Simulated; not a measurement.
**Field gradients of BaBAsO5 from run to run**

Cell of run 1: a Materials Project structure (computed, not necessarily an observed phase), atoms as given.

Space group P3_121 (No. 152); a = 7.4401, c = 7.2015 Å, γ = 120.00°.

| site | Wyckoff | site symmetry | x | y | z |
| --- | --- | --- | --- | --- | --- |
| Ba | 3b | .2. | 0.3897 | 0.3897 | 0.5000 |
| B | 3b | .2. | 0.9045 | 0.9045 | 0.5000 |
| As | 3a | .2. | 0.6065 | 0.0000 | 0.3333 |
| O10 | 3a | .2. | 0.9739 | 0.9739 | 0.0000 |
| O13 | 6c | 1 | 0.5673 | 0.1510 | 0.4828 |
| O16 | 6c | 1 | 0.1441 | 0.8227 | 0.8124 |

One atom of each set is listed.

All runs are DFT with the program (plane waves and PAW, scalar-relativistic unless spin–orbit coupling is named, Γ-centred meshes, Fermi–Dirac smearing where given) in this cell.

Run 1: PBE, atoms as given; 420 eV, 3×3×3 k-points, smearing 0.02 eV.
Run 2: r2SCAN, atoms as given; 500 eV, 3×3×3 k-points, smearing 0.02 eV.
Run 3: PBE with spin–orbit coupling, atoms as given; 420 eV, 3×3×3 k-points, smearing 0.02 eV.

| run | Ba V_zz (η) | As V_zz (η) | O13 V_zz (η) | O16 V_zz (η) |
| --- | --- | --- | --- | --- |
| 1 | -9.71 (0.40) | 11.08 (0.94) | 14.22 (0.12) | 12.30 (0.64) |
| 2 | -10.31 (0.41) | 11.72 (0.95) | 14.51 (0.14) | 12.55 (0.65) |
| 3 | ? | ? | ? | ? |

V_zz in 10²¹ V/m²; 4 of the 6 sets of like atoms are followed.

Problem. Estimate the row of run 3.

Solution. Ba: -9.74 (0.40); As: 11.05 (0.94); O13: 14.23 (0.12); O16: 12.30 (0.64). It lies nearest to run 1, from whose tensors on these sites it differs by 0.04 at most (largest principal value of the difference, on Ba). Taken one at a time, the functional (r2SCAN with its higher cutoff) moves the tensors on these sites by up to 0.68 (largest principal value of the change, on As), spin–orbit coupling by 0.04 (Ba).

In runs 1, 2, 3 the atoms aren't at the calculated equilibrium (largest force 0.33, 1.0, 0.33 eV/Å). The cell isn't the equilibrium one in run 2 (calculated pressure -6 GPa), and the entry's cell may itself be off.

Time and hardware: 3 timed runs behind this (inputs of 24 atoms) took 26 s to 4.7 min of wall time each, on one thread of Intel Xeon 6975P-C (Granite Rapids). Launch command: `dft run input.yaml --threads 1 --pin off --max-ram 2560MiB --backend cpu --events-out ev --progress --plain --runs-dir out`. The hosts were shared with other jobs. The program was a development build.
